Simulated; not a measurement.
# CrPdO2: equation of state with PBE

Crystal: CrPdO2.

```xyz
4
Lattice="1.4721 0.8499 6.0194 -1.4721 0.8499 6.0194 0.0000 -1.6998 6.0194" Properties=species:S:1:pos:R:3 pbc="T T T"
Pd    0.0000    0.0000    0.0000
Cr    0.0000    0.0000    9.0291
O     0.0000    0.0000    2.0103
O     0.0000    0.0000   16.0478
```

The cell is a database's computed one.

```json
{
 "Program": "unnamed code",
 "Task": "equation of state",
 "Functional": "PBE",
 "Potentials or basis": "built-in PAW",
 "Cutoff": "420 eV",
 "Density cutoff": "1680 eV",
 "k mesh": "10 × 10 × 10",
 "Occupations": "fermi-dirac, width 0.05 eV",
 "Spin": "collinear spin, ferromagnetic start",
 "Starting moments": "[0.0, 3.0, 0.0, 0.0] μB"
}
```

* Equilibrium volume: 11.51 Å³/atom
* Bulk modulus at fixed shape and positions: 187 GPa
* Pressure derivative of the bulk modulus: 4.7

Energy against volume, from the lowest point:
```csv
volume (Å³/atom),energy (meV/atom)
10.618,46.96
10.844,25.16
11.070,10.55
11.296,2.39
11.522,0.00
11.748,2.76
11.974,10.12
```

All runs of the series together: 78 s on 2 threads of Arm Neoverse V2 (shared host).

Caveat: the cell was scaled at fixed shape and fractional positions, which overstates the stiffness of a crystal with free parameters, most of all of layers and chains.
